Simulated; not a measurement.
Runs of the program on SiOs. It takes space group Pm-3m (No. 221, cubic). Conventional cell: a = 2.938 Å, b = 2.938 Å, c = 2.938 Å, α = 90.00°, β = 90.00°, γ = 90.00°. Around Os (site symmetry m-3m) lie 8 Si at 2.54 Å. Around Si (site symmetry m-3m) lie 8 Os at 2.54 Å. The cell comes from a database or a generator and needn't be the stable form of this composition.

```tsv
task	level	potentials or basis	spin	U	cell	k mesh	cutoff (eV)	smearing	start of the occupations	double counting	hubbard projectors	scf mixing algorithm	scf mixing beta	basis error allowed	other keys	pressure (GPa)
single point	PBEsol+D4+U	all-electron LAPW, relativistic spinors	SOC, no magnetisation	Os d U = 8 eV	as given	7 × 7 × 7	400	fermi-dirac 0.15 eV	auto	fll	ortho-atomic	-	-	0.002 eV/atom	basis.ecutwfc = 400	-9.4
band structure	rPW86-PBE+rVV10	all-electron PAW datasets made for the crystal	off	-	volume scaled by 1.04	9 × 9 × 9	300	cold 0.025 eV	-	-	-	-	-	-	-	(a)
band structure	LDA+U	all-electron LAPW, scalar-relativistic	off	Os d U = 1 eV	as given	9 × 9 × 9	276	fermi-dirac 0.01 eV	auto	fll	ortho-atomic	msr1	0.1	0.0005 eV/atom	scf.mixing.algorithm = msr1; scf.mixing.beta = 0.1	-6.7
relaxation of cell and atoms	r2SCAN+rVV10	all-electron PAW datasets made for the crystal	off	-	relaxed	9 × 9 × 9	-	fermi-dirac 0.05 eV	-	-	-	-	-	-	-	0.0
```

Q: Fill in the values left out.

A: (a) 0.3.

Caveats: U is the effective U less J, on atomic orbitals that reach past the spheres (some runs); U without spin polarisation on a metal has little footing (some runs); pairwise dispersion overbinds metals, which lowers pressure and volume (some runs); the U is typed as a test and isn't derived for this compound (some runs); the k mesh is thin for a metal, which can move the energy by tens of meV per atom (some runs).

The runs don't all hold the same shells in valence.

Runs at the PBE level aren't shown here.

Cost: 4 timed runs behind this (inputs of 2 atoms) needed 12 to 98 s of wall time each, on one thread of Intel Xeon Platinum 8488C (Sapphire Rapids). Among them: LDA+U band structure, 14 s; PBEsol+D4+U single point with spin-orbit coupling, 98 s. Launch command: `dft run input.yaml --threads 1 --pin off --max-ram 2560MiB --backend cpu --events-out ev --progress --plain --runs-dir out`. The times give a sense of scale, and aren't a controlled comparison. The hosts were shared with other jobs. The program was a development build.
